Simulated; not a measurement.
## LiBr under changes of volume

One of the cells (20.812 Å³/atom); the others are scaled copies at fixed shape and fractional positions:

```xyz
2
Lattice="0.0000 2.7506 2.7506 2.7506 0.0000 2.7506 2.7506 2.7506 0.0000" Properties=species:S:1:pos:R:3 pbc="T T T"
Br    2.7506    2.7506    2.7506
Li    0.0000    0.0000    0.0000
```

- Program: an electronic-structure code
- Functional: PBEsol
- Potentials or basis: built-in PAW
- Cutoff: 420 eV (not typed: the program's choice for these potentials)
- k mesh: 8 × 8 × 8
- Occupations: fermi-dirac, width 0.05 eV
- Spin: no spin polarisation

```tsv
volume (Å³/atom)	energy over the lowest point (meV/atom)	pressure (GPa)	gap on the mesh (eV)
19.563	?	?	?
19.979	0.00	-0.3	4.95
20.395	1.37	-0.8	4.85
20.812	4.09	-1.3	4.77
21.228	7.99	-1.7	4.68
21.644	12.97	-2.1	4.60
22.060	18.90	-2.5	4.53
```

Task: What does the run at 19.563 Å³/atom give?

Result: Energy over the lowest point 0.13 meV/atom; pressure 0.4 GPa; gap on the mesh 5.04 eV.

Worked out: A Birch-Murnaghan fit of order 3 (a polynomial in V^(-2/3)) to the other rows has its minimum at 19.80 Å³/atom, just outside them, with B0 = V·E''(V) = 29 GPa and B' = 4.3. It gives 0.12 meV/atom at 19.563 Å³/atom, against the run's 0.13, and -dE/dV = 0.4 GPa, against 0.4. A straight line through the other rows of the gap, of slope -4.24 eV per unit of ln V (its deformation potential), extrapolates to 5.03 eV, against the run's 5.04.

Energies are extrapolated to zero smearing.

Caveats: the PAW data sets come from PBE, with cores solved anew for the run's functional, which leaves a small shift of forces and pressure.

Spin-orbit coupling on Br is left out.

Run times: 7 timed runs behind this (PBEsol single point; inputs of 2 atoms) took 1 to 1.1 s of wall time each (median 1.1 s), on one thread of Intel Xeon at 2.3 GHz. Launch command: `dft run input.yaml --threads 1 --pin off --max-ram 3584MiB --backend cpu --events-out ev --progress --plain --runs-dir out`. The hosts were shared with other jobs. The program was a development build.
